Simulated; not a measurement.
Start of a relaxation, 1 MeOH a cell, inverted, over a hollow H-H-H site (TaN, Fm-3m (No. 225), (1 0 0) face):

```yaml
crystal:
  lattice:
    - [6.20149, 0.00000, 0.00000]
    - [0.00000, 6.20149, 0.00000]
    - [0.00000, 0.00000, 27.99774]
  atoms:
    - { symbol: Ta, position: [0.50000, 0.50000, 0.28574] }
    - { symbol: Ta, position: [0.50000, 0.00000, 0.28574] }
    - { symbol: Ta, position: [0.00000, 0.50000, 0.28574] }
    - { symbol: Ta, position: [0.00000, 0.00000, 0.28574] }
    - { symbol: N, position: [0.25000, 0.25000, 0.28574] }
    - { symbol: N, position: [0.25000, 0.75000, 0.28574] }
    - { symbol: N, position: [0.75000, 0.25000, 0.28574] }
    - { symbol: N, position: [0.75000, 0.75000, 0.28574] }
    - { symbol: Ta, position: [0.75000, 0.75000, 0.36405] }
    - { symbol: Ta, position: [0.75000, 0.25000, 0.36405] }
    - { symbol: Ta, position: [0.25000, 0.75000, 0.36405] }
    - { symbol: Ta, position: [0.25000, 0.25000, 0.36405] }
    - { symbol: N, position: [0.50000, 0.50000, 0.36405] }
    - { symbol: N, position: [0.50000, 0.00000, 0.36405] }
    - { symbol: N, position: [0.00000, 0.50000, 0.36405] }
    - { symbol: N, position: [0.00000, 0.00000, 0.36405] }
    - { symbol: Ta, position: [0.00000, 0.00000, 0.44622] }
    - { symbol: Ta, position: [0.00000, 0.50000, 0.44622] }
    - { symbol: Ta, position: [0.50000, 0.00000, 0.44622] }
    - { symbol: Ta, position: [0.50000, 0.50000, 0.44622] }
    - { symbol: N, position: [0.75000, 0.75000, 0.46142] }
    - { symbol: N, position: [0.75000, 0.25000, 0.46142] }
    - { symbol: N, position: [0.25000, 0.75000, 0.46142] }
    - { symbol: N, position: [0.25000, 0.25000, 0.46142] }
    - { symbol: N, position: [0.00000, 0.00000, 0.52024] }
    - { symbol: N, position: [0.00000, 0.50000, 0.52024] }
    - { symbol: N, position: [0.50000, 0.00000, 0.52024] }
    - { symbol: N, position: [0.50000, 0.50000, 0.52024] }
    - { symbol: H, position: [0.90515, 0.09476, 0.54126] }
    - { symbol: H, position: [0.90515, 0.59476, 0.54126] }
    - { symbol: H, position: [0.40515, 0.09476, 0.54126] }
    - { symbol: H, position: [0.40515, 0.59476, 0.54126] }
    - { symbol: H, position: [0.09485, 0.90524, 0.54126] }
    - { symbol: H, position: [0.09485, 0.40524, 0.54126] }
    - { symbol: H, position: [0.59485, 0.90524, 0.54126] }
    - { symbol: H, position: [0.59485, 0.40524, 0.54126] }
    - { symbol: H, position: [0.75000, 0.75000, 0.49814] }
    - { symbol: H, position: [0.75000, 0.25000, 0.49814] }
    - { symbol: H, position: [0.25000, 0.75000, 0.49814] }
    - { symbol: H, position: [0.25000, 0.25000, 0.49814] }
    - { symbol: C, position: [0.77220, 0.52998, 0.64313] }
    - { symbol: O, position: [0.71750, 0.60776, 0.68842] }
    - { symbol: H, position: [0.95018, 0.53178, 0.63842] }
    - { symbol: H, position: [0.69828, 0.63508, 0.61556] }
    - { symbol: H, position: [0.71034, 0.36308, 0.63842] }
    - { symbol: H, position: [0.78704, 0.50887, 0.71164] }
```

The calculation used DFT PBE+D3(BJ), scalar-relativistic, plane waves, PAW. Plane waves to 420 eV, a k mesh through Γ of 3×3×1 on the computed 46-atom cell and Gaussian smearing (0.10 eV); no spin polarisation. A dipole correction removes the field between periodic images along c.

Atoms 1, 2, 3, 4, 5, 6, 7, 8, 9, 10, 11, 12, 13, 14, 15, 16 (counted from 1) are held. The cell is fixed. Force threshold 0.04 eV/Å.

(1) Where does it end?

The end is the local minimum or symmetric point that this start leads to. The slab is only 4.4 Å thick, so the energy isn't converged with thickness.

Spin–orbit coupling is left out, which can shift energies with elements as heavy as these.

## Answers

(1) The energy falls by 0.930 eV in 24 steps, to:

```
CELL_PARAMETERS angstrom
6.20149 0.00000 0.00000
0.00000 6.20149 0.00000
0.00000 0.00000 27.99774
ATOMIC_POSITIONS crystal
Ta 0.50000 0.50000 0.28574
Ta 0.50000 0.00000 0.28574
Ta 0.00000 0.50000 0.28574
Ta 0.00000 0.00000 0.28574
N 0.25000 0.25000 0.28574
N 0.25000 0.75000 0.28574
N 0.75000 0.25000 0.28574
N 0.75000 0.75000 0.28574
Ta 0.75000 0.75000 0.36405
Ta 0.75000 0.25000 0.36405
Ta 0.25000 0.75000 0.36405
Ta 0.25000 0.25000 0.36405
N 0.50000 0.50000 0.36405
N 0.50000 0.00000 0.36405
N 0.00000 0.50000 0.36405
N 0.00000 0.00000 0.36405
Ta 0.00023 0.02864 0.44424
Ta 0.00041 0.47253 0.44450
Ta 0.50043 0.02699 0.44459
Ta 0.49952 0.47083 0.44417
N 0.75029 0.74978 0.44444
N 0.75019 0.25013 0.46887
N 0.25012 0.74999 0.44440
N 0.25013 0.24944 0.46900
N 0.99990 0.97917 0.51787
N 0.99917 0.52294 0.51738
N 0.50238 0.97641 0.51764
N 0.49996 0.52063 0.51768
H 0.86061 0.98543 0.53738
H 0.00287 0.67328 0.53259
H 0.49816 0.09960 0.54189
H 0.36431 0.50995 0.53825
H 0.13555 0.99065 0.53841
H 0.00267 0.39933 0.54150
H 0.49728 0.82578 0.53267
H 0.63886 0.51164 0.53720
H 0.74948 0.74868 0.48150
H 0.75042 0.24966 0.50552
H 0.24994 0.75021 0.48145
H 0.25041 0.24991 0.50563
C 0.80615 0.56582 0.63222
O 0.71068 0.59800 0.67800
H 0.98294 0.58505 0.63284
H 0.73878 0.68917 0.60845
H 0.76719 0.40592 0.61715
H 0.77152 0.49255 0.69971
```

The reference crystal is the rock-salt form of TaN, which isn't its usual structure.

Cost: 1 run of about 58 core-minutes, on AMD EPYC 7R43 (Zen 3) (shared hosts).